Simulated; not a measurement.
The following input was run with an electronic-structure code.

```yaml
crystal:
  lattice:
    - [2.8941129443, 0.0, 0.0]
    - [0.0006761956, 5.0920243077, 0.0]
    - [0.0, 0.0, 26.5763574976]
  atoms:
    - { symbol: Cu, position: [0.4959663325, 0.4999248288, 0.2822057161] }
    - { symbol: Cu, position: [0.9939494988, 0.9998872432, 0.3366542871] }
    - { symbol: O, position: [0.4939097827, 0.2498872462, 0.3366499446] }
    - { symbol: O, position: [0.4939892149, 0.7498872402, 0.3366586296] }
    - { symbol: Cu, position: [0.4919326651, 0.4998496576, 0.3911028581] }
    - { symbol: Cu, position: [0.9899158314, 0.999812072, 0.445551429] }
    - { symbol: O, position: [0.4898761152, 0.249812075, 0.4455470865] }
    - { symbol: O, position: [0.4899555475, 0.749812069, 0.4455557715] }
    - { symbol: Cu, position: [0.4878989976, 0.4997744864, 0.5] }
    - { symbol: Cu, position: [0.9858821639, 0.9997369008, 0.554448571] }
    - { symbol: O, position: [0.4858424478, 0.2497369038, 0.5544442285] }
    - { symbol: O, position: [0.48592188, 0.7497368978, 0.5544529135] }
    - { symbol: Cu, position: [0.4838653302, 0.4996993152, 0.6088971419] }
    - { symbol: Cu, position: [0.9818484964, 0.9996617296, 0.6633457129] }
    - { symbol: O, position: [0.4818087803, 0.2496617326, 0.6633413704] }
    - { symbol: O, position: [0.4818882126, 0.7496617266, 0.6633500554] }
    - { symbol: Cu, position: [0.4798316627, 0.499624144, 0.7177942839] }
basis:
  ecutwfc: 420
kpoints:
  mp_grid: { grid: [12, 7, 1] }
hamiltonian:
  xc: pbesol
scf:
  occupations: { method: gaussian, width: 0.1 }
  max_iter: 54
output:
  forces: true
  stress: true
  eigenvalues: true
efield:
  axis: 3
  dipole_correction: true
  ramp_width: 0.04
  ramp_position: 0.668
```

Command:
```bash
dft run input.yaml --threads 2 --pin off --max-ram 5120MiB --backend cpu --events-out ev --progress --plain --runs-dir out
```

These are results of an electronic-structure code, DFT PBEsol, scalar-relativistic, plane waves, PAW, not measurements.

From the run's log, abridged (iterations and final results):

```
Pseudopotentials: kind: paw
Pseudopotential: Cu, paw, valence charge 19, recommended cutoff 420 eV (normal)
Pseudopotential: O, paw, valence charge 6, recommended cutoff 420 eV (normal)
Functional definition: PBEsol
Crystal: 17 atoms, lattice volume = 391.653 Å³
Basis set: ecut = 420 eV, 7669 PW (Γ), exchange–correlation on 40×72×360 points (8 copies of the dense FFT grid, shifted against one another)
Bands: 132, of which v1, the nominal top of the filled ones, is band 110 counted from 1 (109 counted from 0)
Symmetry: 1 space group operations
k-points: 43 of 84 (time reversal used)
Initial density: superposition of atomic densities (neutral atoms: chi_scale 0, normalization atom), corrected by the library's trained network
Initial wavefunctions: pseudopotential atomic-orbital guess
Functional: x = pbesol(κ = 0.804, μ = 0.12345679), c = pbesol(β = 0.046)
Error: efield: ion 13 (Cu) at fractional coordinate 0.6633 along the field axis lies inside the sawtooth ramp with 2 of the planes that the density is read on at each end, [0.6569, 0.7191] — the ramp must sit in vacuum (an ion there feels the fictitious reversed slope); set or move the ramp (efield.ramp_position / ramp_width) or move the geometry

Pseudopotentials: kind: paw
Pseudopotential: Cu, paw, valence charge 19, recommended cutoff 420 eV (normal)
Pseudopotential: O, paw, valence charge 6, recommended cutoff 420 eV (normal)
Functional definition: PBEsol
Crystal: 17 atoms, lattice volume = 391.653 Å³
Basis set: ecut = 420 eV, 7669 PW (Γ), exchange–correlation on 40×72×360 points (8 copies of the dense FFT grid, shifted against one another)
Bands: 132, of which v1, the nominal top of the filled ones, is band 110 counted from 1 (109 counted from 0)
Symmetry: 1 space group operations
k-points: 43 of 84 (time reversal used)
Initial density: superposition of atomic densities (neutral atoms: chi_scale 0, normalization atom), corrected by the library's trained network
Initial wavefunctions: pseudopotential atomic-orbital guess
Functional: x = pbesol(κ = 0.804, μ = 0.12345679), c = pbesol(β = 0.046)
Error: efield: ion 13 (Cu) at fractional coordinate 0.6633 along the field axis lies inside the sawtooth ramp with 2 of the planes that the density is read on at each end, [0.6569, 0.7191] — the ramp must sit in vacuum (an ion there feels the fictitious reversed slope); set or move the ramp (efield.ramp_position / ramp_width) or move the geometry
```

The program refused the input.

Time: 0.51 s on 2 threads of AMD EPYC 9R45 (Zen 5) (shared host), peak memory 1 GiB.